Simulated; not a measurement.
Set up this calculation, as the native input.

```yaml
Task: band structure
Functional: BLYP
Potentials_or_basis: built-in PAW
Cutoff: "420 eV (not typed: the program's choice for these potentials)"
k_mesh: 8 × 8 × 8
Occupations: fermi-dirac, width 0.05 eV
Spin: collinear spin, ferromagnetic start
Starting_moments: "[0.6, 7.0, 0.0, 0.0, 0.0] μB"
Path: "[[\"G\", \"X\", \"Y\", \"S\", \"G\", \"Z\", \"S1\", \"N\", \"P\", \"Y1\", \"Z\"], [\"X\", \"P\"]]"
Points_for_each_segment_of_the_path: 14
```

Crystal: EuGe3Ir.

```
Ir Eu Ge
1.0
    -2.23615    2.23615    5.06737
     2.23615   -2.23615    5.06737
     2.23615    2.23615   -5.06737
Ir Eu Ge
1 1 3
Direct
  0.34772 0.34772 0.00000
  0.00035 0.00035 0.00000
  0.58438 0.58438 0.00000
  0.74508 0.24508 0.50000
  0.24508 0.74508 0.50000
```

The cell is a database's computed one.

The input as run:

input.yaml

```yaml
crystal:
  lattice:
    - [-2.236154, 2.236154, 5.067373]
    - [2.236154, -2.236154, 5.067373]
    - [2.236154, 2.236154, -5.067373]
  atoms:
    - { symbol: Ir, position: [0.347716, 0.347716, 0.0], spin: 0.6 }
    - { symbol: Eu, position: [0.000351, 0.000351, 0.0], spin: 7.0 }
    - { symbol: Ge, position: [0.584381, 0.584381, 0.0] }
    - { symbol: Ge, position: [0.745076, 0.245076, 0.5] }
    - { symbol: Ge, position: [0.245076, 0.745076, 0.5] }
hamiltonian:
  xc: blyp
  pseudopotentials: { kind: paw }
magnetization:
  spin_polarized: true
kpoints:
  mp_grid: { grid: [8, 8, 8] }
  band_path:
    path:
      - [[0.0, 0.0, 0.0], [0.0, 0.0, 0.5], [-0.0973660781, 0.0973660781, 0.5], [-0.298683039, 0.298683039, 0.298683039], [0.0, 0.0, 0.0], [0.5, 0.5, -0.5], [0.298683039, 0.701316961, -0.298683039], [0.0, 0.5, 0.0], [0.25, 0.25, 0.25], [0.5, 0.5, -0.0973660781], [0.5, 0.5, -0.5]]
      - [[0.0, 0.0, 0.5], [0.25, 0.25, 0.25]]
    npoints: 14
scf:
  occupations: { method: fermi_dirac, width: 0.05 }
  n_extra_bands: 12
output:
  forces: true
  stress: true
  eigenvalues: true
  fatbands: true
```

Potentials or basis: built-in PAW.

The run is started by

```sh
$ dft run input.yaml --threads 2 --pin off --max-ram 5632MiB --backend cpu --events-out ev --progress --plain --runs-dir out
```

It gave:

```yaml
Pressure: 5.6 GPa
Largest_force: 0.244 eV/Å
Band_gap_on_the_k_mesh: none (metal or under the smearing width)
Net_moment: 6.76 μB per cell
Absolute_moment: 6.92 μB per cell
Site_moments: Ir -0.03; Eu +6.71; Ge -0.01 μB
```

Caveat: spin-orbit coupling is left out, which moves the levels of the heavy elements; without U or exact exchange the f levels are misplaced, which can close gaps and shift moments and volumes; the PAW data sets come from PBE, with cores solved anew for the run's functional, which leaves a small shift of forces and pressure.

Wall time 96 s on 2 threads of Intel(R) Xeon(R) Platinum 8488C (Sapphire Rapids), with other jobs on the host, peak memory 0.98 GiB.
